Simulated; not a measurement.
**Quadrupolar parameters in Ba3V2O8**

The cell is an entry of the Crystallography Open Database (COD), its atoms then relaxed with PBE in this cell.

Space group R-3m:H (No. 166); a = 5.7624, c = 21.2874 Å, γ = 120.00°.

| site | Wyckoff | site symmetry | x | y | z |
| --- | --- | --- | --- | --- | --- |
| Ba1 | 3a | -3m | 0.0000 | 0.0000 | 0.0000 |
| Ba2 | 6c | 3m | 0.0000 | 0.0000 | 0.7948 |
| V | 6c | 3m | 0.0000 | 0.0000 | 0.5929 |
| O6 | 6c | 3m | 0.0000 | 0.0000 | 0.6731 |
| O8 | 18h | .m | 0.1624 | 0.3247 | 0.5655 |

One atom of each set is listed; the run and its k-mesh use a cell of 13 atoms with edges of 7.84, 7.84, 7.84 Å.

Computed with an electronic-structure code: DFT, PBE, plane waves and PAW, scalar-relativistic, 420 eV cutoff, Γ-centred 5×5×5 k-points, Fermi–Dirac smearing 0.02 eV.

V_zz is the principal component of the electric field gradient with the largest magnitude, η = (V_xx − V_yy)/V_zz and C_Q = eQV_zz/h.

¹³⁷Ba: I = 3/2, Q = 236.0 mb; ⁵¹V: I = 7/2, Q = -52.00 mb; ¹⁷O: I = 5/2, Q = -25.58 mb. Nuclear quadrupole moments: year-2017 set (Pyykkö).

```
site  atoms                              first shell  V_xx, V_yy, V_zz (10²¹ V/m²)     η  C_Q (MHz)
 Ba1      1                            6 O at 2.75 Å           10.27, 10.27, -20.5  0.00       -117
 Ba2      2                      10 O at 2.59–2.94 Å            5.22, 5.22, -10.45  0.00      -59.6
   V      2                       4 O at 1.71–1.72 Å             0.46, 0.46, -0.92  0.00       1.16
  O6      2  1 V at 1.71 Å; also 4 Ba at 2.59–3.33 Å            -0.28, -0.28, 0.56  0.00     -0.347
  O8      6  1 V at 1.72 Å; also 4 Ba at 2.75–2.94 Å             0.74, 0.99, -1.73  0.15       1.07
```

An axis of threefold or higher order runs through Ba1, Ba2, V and O6, so V_zz lies along it and η is zero.

Without spin–orbit coupling (the program notes it for Ba) the gradients can shift by some per cent, and by up to a factor of two, as the program warns.

The relaxation (6 steps) took 57 s of wall time (56 s of CPU time) and 0.69 GiB at its peak, on 1 thread of Intel Xeon 6975P-C (Granite Rapids) (x86_64; 16 cores open to the job, memory cap 2.5 GiB, no GPU), a shared host with a load of 0.6 a core.
